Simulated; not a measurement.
The system is P.

```
P
1.0
     1.64774   -5.46504    0.00000
     1.64774    5.46504    0.00000
     0.00000    0.00000    4.54364
P
4
Direct
  0.90414 0.09586 0.58882
  0.09586 0.90414 0.41118
  0.59586 0.40414 0.08882
  0.40414 0.59586 0.91118
```

```yaml
Program: an electronic-structure code
Task: relaxation of cell and atoms
Functional: RPBE
Potentials_or_basis: built-in PAW
Cutoff: "420 eV (not typed: the program's choice for these potentials)"
k_mesh: 8 × 8 × 6
Occupations: fermi-dirac, width 0.05 eV
Spin: no spin polarisation
```

At the start: volume 20.46 Å³/atom.

How do energy, volume and symmetry change on relaxing?

It ends after 18 steps and the volume is 28.72 Å³/atom (+40.4 %); space group Cmce (No. 64, to 0.05 Å).

The path:
```csv
step,energy change (eV),largest force (eV/Å),volume (Å³)
1,0.0000,0.3605,81.83
2,-0.0757,0.1959,88.75
3,-0.1042,0.1620,94.02
4,-0.1158,0.0763,98.53
5,-0.1178,0.0165,99.02
6,-0.1179,0.0069,99.33
7,-0.1179,0.0002,99.28
8,-0.1359,0.0041,99.28
9,-0.1472,0.0057,103.92
10,-0.1514,0.0053,107.73
11,-0.1516,0.0014,108.55
12,-0.1516,0.0019,109.33
13,-0.1557,0.0002,109.33
14,-0.1572,0.0064,111.72
15,-0.1577,0.0163,114.53
16,-0.1577,0.0067,114.69
17,-0.1577,0.0011,114.87
18,-0.1586,0.0010,114.87
```

Final structure:
```
P
1.0
     1.66076   -7.26633    0.00000
     1.66076    7.26633    0.00000
     0.00000    0.00000    4.75943
P
4
Direct
  0.92779 0.07221 0.59295
  0.07221 0.92779 0.40705
  0.57221 0.42779 0.09295
  0.42779 0.57221 0.90705
```

Caveat: the volume moved by over 15 %; the plane-wave basis is chosen anew once the cell has moved, so the energies of steps on either side of that aren't comparable; the PAW data sets come from PBE, with cores solved anew for the run's functional, which leaves a small shift of forces and pressure.

Timing: the RPBE cell relaxation behind this (4 atoms in its input) took 1.9 min of wall time on 2 threads of AMD EPYC 7R43 (Zen 3), with a peak memory of 0.52 GiB. The command was `dft run input.yaml --threads 2 --pin off --max-ram 5120MiB --backend cpu --events-out ev --progress --plain --runs-dir out`. The host was shared, so the time is rough. The program was a development build.
